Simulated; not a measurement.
**What DFT gives for SrSb2O6**

```xyz
9
Lattice="5.3494 0.0000 0.0000 -2.6747 4.6327 0.0000 0.0000 0.0000 5.4442" Properties=species:S:1:pos:R:3 pbc="T T T"
Sr    0.0000    0.0000    0.0000
Sb    0.0000    3.0885    2.7221
Sb    2.6747    1.5442    2.7221
O     2.0317    0.0000    1.6523
O    -1.0158    1.7595    1.6523
O     1.6588    2.8732    1.6523
O    -1.6588    2.8732    3.7919
O     3.3177    0.0000    3.7919
O     1.0158    1.7595    3.7919
```

Single point with LDA, no spin polarisation. Cutoff 420 eV, PAW datasets, 6×6×5 Γ-centred k mesh, fermi-dirac filling (width 0.1 eV).

- Band edges: Within 0.7 eV of the edges, the states project mainly on O p (97 %) below the gap and on Sb s (31 %), O p (29 %) and Sr s (19 %) above it.
- Forces: The largest is on O5 (and as large on other atoms): 0.89 eV/Å, components (0.21, -0.36, -0.79). It makes 129° with the line to a nearest neighbour, Sb2 at 1.99 Å.
- Stress: The pressure is -2.9 GPa (compression positive), so with the atoms held at these fractions the cell would first shrink; the forces are large, so a full relaxation may end otherwise. The principal stresses -4.4, -4.4, 0.1 GPa differ, so its shape would change too.
- Electronic structure: The gap is 2.77 eV, indirect (the least direct gap found is 3.09 eV). A semilocal functional usually gives too small a gap.
- Charges: Bader charges in e: Sr +1.68, Sb +2.85, O -1.23. In the mean Sb gives up most and O takes most.

Origin: a database entry at a rescaled volume. 

The run behind this (9 atoms in its input) took 84 s of wall time on one thread (processor not recorded). The program was a development build.
